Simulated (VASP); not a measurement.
Write the native input for VASP 6.6.1 that does the following.

```yaml
Task: single point
Functional: PBEsol
Potentials_or_basis: VASP PAW PBE potentials, release 64 (Ru_pv, Nb_sv)
Cutoff: 520 eV
k_mesh: 8 × 8 × 8
Occupations: fermi-dirac, width 0.05 eV
Spin: no spin polarisation
Ladder: free
Further_INCAR_settings: ALGO = Normal; EDIFF = 1e-07; NBANDS = 20
```

The structure of NbRu lies in POSCAR:

```
NbRu
1.0
    3.1840000000      0.0000000000      0.0000000000
    0.0000000000      3.1840000000      0.0000000000
    0.0000000000      0.0000000000      3.1840000000
Ru Nb
1 1
Direct
    0.5035880000      0.5082400000      0.5094450000
    0.0084900000     -0.0000960000      0.0009510000
```

The cell isn't the ideal one: atoms moved at random, drawn with an rms of 0.05 Å.

These files were run (other wordings do the same):

INCAR

```
SYSTEM = NbRu
  ALGO = Normal
  EDIFF = 1E-7
  ENCUT = 520
  GGA = PS
  ISIF = 2
  ISMEAR = -1
  LASPH = .True.
  LCHARG = .False.
  LREAL = .False.
  LWAVE = .False.
  NBANDS = 20
  NELM = 100
  PREC = Accurate
  SIGMA = 0.05
```

KPOINTS

```
k-points
0
Gamma
  8 8 8
  0 0 0
```

Potentials or basis: VASP PAW PBE potentials, release 64 (Ru_pv, Nb_sv).

The run is started by

```console
$ cat potpaw_PBE.64/Ru_pv/POTCAR potpaw_PBE.64/Nb_sv/POTCAR > POTCAR
$ mpirun -np 1 vasp_std > vasp.out
```

Results of the run:

| Item | Value |
| --- | --- |
| Pressure | -9.8 GPa |
| Largest force | 0.071 eV/Å |
| Band gap on the k mesh | none (metal or under the smearing width) |

Caveat: the PAW data sets were made with another functional, which shifts forces and pressure a little.

Wall time 110 s on 1 thread of Intel(R) Xeon(R) Platinum 8259CL CPU @ 2.50GHz (Skylake/Cascade Lake), with other jobs on the host, peak memory 0.28 GiB.
